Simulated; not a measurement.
Rb₃HSe₂O₈: gradients before and after relaxing the atoms

Start: an entry of the Crystallography Open Database (COD), atoms as given.

Space group C2/c (No. 15); a = 15.3206, b = 6.0490, c = 10.4019 Å, β = 102.83°.

```csv
site,Wyckoff,site symmetry,x,y,z
Rb1,4e,2,0.5000,0.7448,0.7500
Rb3,8f,1,0.6949,0.7641,0.1517
H,4a,-1,0.0000,0.0000,0.5000
Se,8f,1,0.6166,0.2718,0.9620
O13,8f,1,0.1568,0.9839,0.8984
O17,8f,1,0.5052,0.3217,0.9397
O21,8f,1,0.6549,0.2573,0.1207
O25,8f,1,0.6296,0.0427,0.8878
```

One atom of each set is listed; the run and its k-mesh use a cell of 28 atoms with edges of 8.24, 8.24, 10.40 Å.

Level of theory: DFT, PBE, plane waves and PAW, scalar-relativistic, 420 eV cutoff, Γ-centred 4×4×2 k-points, Fermi–Dirac smearing 0.02 eV.

The largest force at the start is 1.3 eV/Å. Relaxing the ions at fixed cell moves them by 0.041 Å at most (atom 19, O) and 0.030 Å rms.

| site | moved (Å) | first shell before | first shell after | V_zz before (10²¹ V/m²) | η before |
| --- | --- | --- | --- | --- | --- |
| Rb1 | 0.010 | 10 O at 2.82–3.27 Å | 10 O at 2.81–3.25 Å | -4.21 | 0.19 |
| Rb3 | 0.034 | 10 O at 2.88–3.37 Å | 10 O at 2.86–3.39 Å | 1.67 | 0.30 |
| H | 0.000 | 2 O at 1.26 Å, angle 180° | 2 O at 1.22 Å, angle 180° | 0.20 | 0.86 |
| Se | 0.013 | 4 O at 1.62–1.70 Å | 4 O at 1.65–1.73 Å | 6.45 | 0.06 |
| O13 | 0.039 | 1 Se at 1.63 Å | 1 Se at 1.65 Å | 16.30 | 0.03 |
| O17 | 0.041 | 1 H at 1.26 Å, 1 Se at 1.70 Å, angle 105° | 1 H at 1.22 Å, 1 Se at 1.73 Å, angle 105° | 14.14 | 0.64 |
| O21 | 0.036 | 1 Se at 1.63 Å | 1 Se at 1.65 Å | 16.30 | 0.03 |
| O25 | 0.023 | 1 Se at 1.62 Å | 1 Se at 1.65 Å | 16.60 | 0.04 |

Question: What are V_zz and η after the relaxation?

Answer: 

```tsv
site	V_zz after	η after	change of V_zz
Rb1	-4.18	0.14	+0.03
Rb3	1.62	0.21	-0.05
H	-0.37	0.67	–
Se	6.15	0.06	-0.30
O13	17.29	0.03	+0.99
O17	15.02	0.55	+0.88
O21	17.28	0.03	+0.98
O25	17.61	0.03	+1.01
```

The largest change of V_zz along a kept axis is on O25, from 16.60 to 17.61. In per cent, |V_zz| changes by -3 to -1 on Rb, -5 on Se, +6 on O (all sites that start above 0.5). On H the largest principal value lies along another axis in the second run, so the two V_zz can't be compared directly.

Without spin–orbit coupling (the program notes it for Rb) the gradients can shift by some per cent, and by up to a factor of two, as the program warns.

Timing: of two timed runs behind this (inputs of 28 atoms), the shorter took 96 s of wall time and the longer 4.8 min, on one thread of Arm Neoverse V2. Launch command: `dft run input.yaml --threads 1 --pin off --max-ram 3072MiB --backend cpu --events-out ev --progress --plain --runs-dir out`. The hosts were shared with other jobs. The program was a development build.
